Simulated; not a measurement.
BaTiO₃: field gradients at two levels of theory

Cell: a measured structure from the Crystallography Open Database (COD) whose atoms were relaxed with PBE, the cell held.

```
Ba Ti O
1.0
     3.99980    0.00000    0.00000
     0.00000    3.99980    0.00000
     0.00000    0.00000    4.01800
Ba Ti O
1 1 3
Direct
  0.00000 0.00000 0.00001
  0.50000 0.50000 0.48564
  0.50000 0.50000 0.02531
  0.50000 0.00000 0.51602
  0.00000 0.50000 0.51602
```

Atoms are numbered from 1 in the order listed; like atoms form one site, named after its first atom.

First run. Method: Kohn–Sham DFT, PBE, plane waves and PAW, scalar-relativistic, 420 eV cutoff, Γ-centred 6×6×6 k-points, Fermi–Dirac smearing 0.02 eV.

```json
{"site": "Ba", "atom": "1", "V_zz (10²¹ V/m²)": "-0.70", "η": "0.00"}
{"site": "Ti", "atom": "2", "V_zz (10²¹ V/m²)": "-0.11", "η": "0.00"}
{"site": "O3", "atom": "3", "V_zz (10²¹ V/m²)": "1.58", "η": "0.00"}
{"site": "O4", "atom": "4", "V_zz (10²¹ V/m²)": "2.80", "η": "0.05"}
```

Second run. The same atoms and settings, except that the functional is r2SCAN and the cutoff is 500 eV.

Task: What does the second run give?

Result: 

```
site  atom    V_zz     η  change of V_zz
  Ba     1   -0.71  0.00           -0.01
  Ti     2  -0.068  0.00           +0.04
  O3     3    1.98  0.00           +0.40
  O4     4    3.16  0.02           +0.36
```

The largest change of V_zz is on O3, from 1.58 to 1.98. In per cent, |V_zz| changes by +2 on Ba, +13 to +25 on O (all sites that start above 0.5).

Without spin–orbit coupling (the program notes it for Ba) the gradients can shift by some per cent, and by up to a factor of two, as the program warns.
For the first run: At this cell the principal stresses reach 5 GPa in size with PBE, which can matter for small gradients.

Of two timed runs behind this (inputs of 5 atoms), the shorter took 29 s of wall time and the longer 48 s, on one thread of Arm Neoverse V1. Launch command: `dft run input.yaml --threads 1 --pin off --max-ram 3072MiB --backend cpu --events-out ev --progress --plain --runs-dir out`. The hosts were shared, so the times are rough. The program was a development build.
